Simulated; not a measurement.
AlGaP₂ (P-4m2) from a database of computed structures at its r2SCAN geometry, run in a PAW code at 4 levels of theory. No magnetic order and no zero-point or thermal motion.

The LDA input:
```yaml
crystal:
  lattice:
    - [3.8678887006, 0.0, 0.0]
    - [0.0, 3.8678887006, 0.0]
    - [0.0, 0.0, 5.4587084584]
  atoms:
    - { symbol: Al, position: [0.5, 0.5, 0.5] }
    - { symbol: Ga, position: [0.0, 0.0, 0.0] }
    - { symbol: P, position: [0.0, 0.5, 0.2501868826] }
    - { symbol: P, position: [0.5, 0.0, 0.7498131174] }
kpoints:
  mp_grid: { grid: [6, 6, 6] }
  band_path:
    path:
      - [0.0, 0.0, 0.0]
      - [0.0, 0.5, 0.0]
      - [0.5, 0.5, 0.0]
      - [0.0, 0.0, 0.5]
      - [0.0, 0.5, 0.5]
      - [0.5, 0.5, 0.5]
      - [0.463542, 0.463542, 0.0]
      - [0.0, 0.0, 0.05]
    npoints: 1
hamiltonian:
  xc: lda
scf:
  occupations: { method: fixed }
  n_extra_bands: 5
output:
  forces: true
  stress: true
  eigenvalues: true
```

Main results, then, where recorded, the levels near the gap in eV from the Fermi energy (columns number the bands from 0), one row a point of the path (Γ, X, M, Z, R, A, M–Γ (0.07), Γ–Z (0.10)):
```
Crystal: 4 atoms, lattice volume = 81.665 Å³
Symmetry: 8 space group operations
Space group: P-4m2 (ITA 115)
```
```
Basis set: ecut = 420 eV, 1611 PW (Γ)
k-points: 40 of 216 (time reversal used)
SCF converged after 7 iterations
Free energy (F): -5673.765829 eV
Fermi energy:    5.778860 eV
--- Forces (eV/Å), atoms counted from 1 ---
  atom   1  Al      0.00000      0.00000      0.00000
  atom   2  Ga      0.00000      0.00000      0.00000
  atom   3  P       0.00000      0.00000    -0.06201
  atom   4  P       0.00000      0.00000      0.06201
--- Stress (GPa, compression-positive) ---
       -2.405529       0.000000       0.000000
        0.000000      -2.405529       0.000000
        0.000000       0.000000      -2.460351
  P = ⅓ Tr σ = -2.4238 GPa (-24.238 kbar)
```
```tsv
band_9	band_10	band_11	band_12	band_13	band_14	band_15
-2.399	-0.047	0.000	0.000	1.548	1.688	2.636
-3.141	-3.110	-1.033	-1.024	3.235	3.426	5.652
-2.424	-2.388	-2.388	-2.341	1.486	1.486	1.526
-1.618	-1.618	-1.356	-1.356	2.174	2.537	3.774
-0.973	-0.972	-0.908	-0.886	1.572	2.579	4.480
-3.499	-3.265	-3.132	-3.132	4.389	4.389	4.997
-2.456	-2.447	-2.366	-2.339	1.456	1.594	1.659
-2.390	-0.126	-0.027	-0.027	1.507	1.782	2.692
```

The LDA gap is indirect, 1.46 eV (Γ to M–Γ (0.07 of the way from M)), below the direct gap of 1.53 eV at Γ–Z (0.10 of the way from Γ).

HSE06. Against the first input these blocks differ (the band path and keys that only write files left aside):
```yaml
kpoints:
  mp_grid: { grid: [4, 4, 4] }
hamiltonian:
  xc: hse06
```

```
Basis set: ecut = 420 eV, 1611 PW (Γ)
k-points: 18 of 64 (time reversal used)
Exchange kernel: α = 0.2500, screened, ω = 0.2079 Å⁻¹, Wigner–Seitz truncation, v(0) = 1036.3529 eV·Å³, q-mesh 4×4×4
hybrid outer 1: dexx = +1.125e-2 eV, tail = 3.05e-5 eV
hybrid outer 2: dexx = +9.826e-7 eV, tail = 1.95e-8 eV, Δε = 2.30e-3 eV, ΔF = 6.89e-3 eV/Å
hybrid SCF converged: 2 outer / 12 inner (+2 warm-up)
Free energy (F): -5835.977964 eV
Fermi energy:    5.535179 eV
--- Forces (eV/Å), atoms counted from 1 ---
  atom   1  Al      0.00000      0.00000      0.00000
  atom   2  Ga      0.00000      0.00000      0.00000
  atom   3  P       0.00000      0.00000      0.05229
  atom   4  P       0.00000      0.00000    -0.05229
--- Stress (GPa, compression-positive) ---
        0.596633       0.000000       0.000000
        0.000000       0.596633       0.000000
        0.000000       0.000000      -0.063129
  P = ⅓ Tr σ = 0.3767 GPa (3.767 kbar)
```
```tsv
band_9	band_10	band_11	band_12	band_13	band_14	band_15
-2.612	-0.015	0.000	0.000	2.354	2.681	3.732
-3.349	-3.299	-1.147	-1.069	4.293	4.409	6.787
-2.583	-2.581	-2.581	-2.570	2.296	2.296	2.442
-1.746	-1.746	-1.455	-1.455	3.115	3.459	4.813
-1.088	-1.048	-0.955	-0.932	2.604	3.581	5.486
-3.721	-3.552	-3.328	-3.328	5.322	5.322	6.249
-2.641	-2.628	-2.556	-2.552	2.291	2.406	2.556
-2.601	-0.086	-0.028	-0.028	2.341	2.738	3.790
```

The HSE06 gap is indirect, 2.29 eV (Γ to M–Γ (0.07 of the way from M)), below the direct gap of 2.35 eV at Γ. With the atoms held, the mean pressure is +0.4 GPa (compression positive). The stress of a hybrid is loosely converged here.

HSE06+SOC. Against the first input these blocks differ (the band path and keys that only write files left aside):
```yaml
kpoints:
  mp_grid: { grid: [4, 4, 4] }
hamiltonian:
  xc: hse06
scf:
  occupations: { method: fixed }
  n_extra_bands: 10
magnetization:
  noncollinear: true
  spin_orbit: true
output:
  eigenvalues: true
```

```
Basis set: ecut = 420 eV, 1611 PW (Γ)
k-points: 18 of 64 (time reversal used)
Exchange kernel: α = 0.2500, screened, ω = 0.2079 Å⁻¹, Wigner–Seitz truncation, v(0) = 1036.3529 eV·Å³, q-mesh 4×4×4
hybrid outer 1: dexx = +1.119e-2 eV, tail = 2.89e-5 eV
hybrid outer 2: dexx = +8.222e-7 eV, tail = 1.44e-7 eV, Δε = 2.22e-3 eV
hybrid SCF converged: 2 outer / 10 inner (+5 warm-up)
Free energy (F): -5835.278184 eV
Fermi energy:    5.561933 eV
```
```tsv
band_18	band_19	band_20	band_21	band_22	band_23	band_24	band_25	band_26	band_27	band_28	band_29	band_30	band_31
-2.638	-2.638	-0.086	-0.086	-0.009	-0.009	0.000	0.000	2.327	2.327	2.654	2.654	3.705	3.705
-3.376	-3.376	-3.326	-3.326	-1.174	-1.174	-1.095	-1.095	4.266	4.266	4.383	4.383	6.758	6.758
-2.629	-2.629	-2.607	-2.607	-2.601	-2.601	-2.586	-2.586	2.264	2.264	2.275	2.275	2.415	2.415
-1.773	-1.773	-1.772	-1.772	-1.499	-1.499	-1.463	-1.463	3.088	3.088	3.432	3.432	4.786	4.786
-1.121	-1.121	-1.077	-1.077	-0.995	-0.995	-0.937	-0.937	2.577	2.577	3.555	3.555	5.448	5.448
-3.749	-3.749	-3.578	-3.578	-3.370	-3.370	-3.339	-3.339	5.294	5.294	5.297	5.297	6.222	6.222
-2.677	-2.669	-2.661	-2.647	-2.584	-2.581	-2.578	-2.572	2.263	2.265	2.377	2.383	2.529	2.529
-2.627	-2.627	-0.138	-0.138	-0.056	-0.056	-0.029	-0.029	2.315	2.315	2.712	2.712	3.763	3.763
```

HSE06+SOC gives an indirect gap of 2.26 eV, from Γ to M–Γ (0.07 of the way from M); the least direct gap is 2.33 eV at Γ.

Q: In the first input these blocks are replaced (the band path and keys that only write files left aside):
```yaml
crystal:
  host: atoms
kpoints:
  mp_grid: { grid: [4, 4, 4] }
hamiltonian:
  xc:
    exchange: pbe
    correlation: pbe
    exx: { coeff: inverse_dielectric }
```
What comes out?

A:
```
ε∞ on k-mesh 4×4×2 of a primitive cell: xx 9.2189, yy 9.2189, zz 9.2026; 3/Tr ε∞, of that cell with its empty space = 0.108536406032169
Basis set: ecut = 420 eV, 1611 PW (Γ)
k-points: 18 of 64 (time reversal used)
hybrid outer 1: dexx = +1.447e-3 eV, tail = 1.19e-6 eV
hybrid outer 2: dexx = +1.902e-8 eV, tail = 3.40e-9 eV, Δε = 4.61e-4 eV, ΔF = 7.82e-4 eV/Å
hybrid SCF converged: 2 outer / 11 inner (+2 warm-up)
Free energy (F): -5835.021542 eV
Fermi energy:    5.653375 eV
--- Forces (eV/Å), atoms counted from 1 ---
  atom   1  Al      0.00000      0.00000      0.00000
  atom   2  Ga      0.00000      0.00000      0.00000
  atom   3  P       0.00000      0.00000      0.06547
  atom   4  P       0.00000      0.00000    -0.06547
--- Stress (GPa, compression-positive) ---
        1.439321       0.000000       0.000000
        0.000000       1.439321       0.000000
        0.000000       0.000000       0.743388
  P = ⅓ Tr σ = 1.2073 GPa (12.073 kbar)
```
```tsv
band_9	band_10	band_11	band_12	band_13	band_14	band_15
-2.502	-0.021	0.000	0.000	2.261	2.496	3.497
-3.238	-3.197	-1.095	-1.041	4.068	4.213	6.531
-2.487	-2.477	-2.477	-2.456	2.200	2.200	2.287
-1.680	-1.680	-1.406	-1.406	2.943	3.308	4.597
-1.035	-1.009	-0.926	-0.900	2.390	3.388	5.266
-3.596	-3.405	-3.222	-3.222	5.158	5.158	5.913
-2.536	-2.527	-2.452	-2.446	2.182	2.308	2.410
-2.492	-0.094	-0.028	-0.028	2.238	2.567	3.554
```
DDH-PBE0 gives an indirect gap of 2.18 eV, from Γ to M–Γ (0.07 of the way from M); the least direct gap is 2.26 eV at Γ. The mean pressure at these positions is +1.2 GPa, compression counted positive. (The program warns that its thresholds are loose for a hybrid's stress.)

Small level splittings and stresses of the hybrids carry the error of their coarser meshes.

Totals of different functionals, or with and without spin-orbit coupling, can't be compared.

Only the levels marked +SOC include spin-orbit coupling.

The meshes of the hybrids are coarse, so their gaps aren't converged to the digits shown.

Run times: 8 timed runs behind this (inputs of 4 atoms) took 7.4 s to 12 min of wall time each (median 74 s), on 2 threads of Arm Neoverse N1 or Intel Xeon Platinum 8488C (Sapphire Rapids). Of these: LDA single point, 7.4 s; PBE band structure, 12 s; PBE relaxation, 27 s; r2SCAN relaxation, 36 s; HSE06 single point, 1.9 min. Launch command: `dft run input.yaml --threads 2 --pin off --max-ram 2211MiB --backend cpu --events-out ev --progress --plain --runs-dir out`. This isn't a like-for-like benchmark. The machines were shared, and the program was a development build.
